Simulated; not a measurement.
Here is a calculation.

Contents of input.yaml:

```yaml
crystal:
  lattice:
    - [1.3545766024, 0.782065166, 4.2189548006]
    - [-1.3545766024, 0.782065166, 4.2189548006]
    - [0.0, -1.5641303321, 4.2189548006]
  atoms:
    - { symbol: Pd, position: [0.5, 0.5, 0.5] }
    - { symbol: Cu, position: [0.0, 0.0, 0.0] }
kpoints:
  mp_grid: { grid: [11, 11, 11] }
scf:
  occupations: { method: fermi_dirac, width: 0.05 }
hamiltonian:
  xc: pbesol
  pseudopotentials: { kind: all_electron, lapw: { basis_error: 0.001 } }
output:
  forces: true
  stress: true
relax:
  f_tol: 0.01
  max_steps: 60
  cell: { p_target: 20 }
```

Potentials or basis: all-electron LAPW, scalar-relativistic.

Launch:

```bash
$ dft run input.yaml --threads 1 --pin off --max-ram 3072MiB --backend cpu --events-out ev --progress --plain --runs-dir out
```

**Question.** Predict the relaxed cell.

**Answer.** a = 4.360 Å, b = 4.360 Å, c = 4.360 Å, α = 34.76°, β = 34.76°, γ = 34.76°.

**Question.** Predict the relaxed volume.

**Answer.** 12.02 Å³/atom.

**Question.** What does it give for the space group after relaxing (to 0.05 Å)?

**Answer.** R-3m (No. 166).

Final structure:
```
Pd Cu
1.0
     1.30239    0.75194    4.09203
    -1.30239    0.75194    4.09203
     0.00000   -1.50387    4.09203
Pd Cu
1 1
Direct
  0.50000 0.50000 0.50000
  0.00000 0.00000 0.00000
```

Timing: the PBEsol cell relaxation behind this (2 atoms in its input) needed 5.8 min of wall time on one thread of Intel Xeon at 2.5 GHz (Skylake/Cascade Lake), with a peak memory of 0.66 GiB. The host was shared, and the program was a development build.
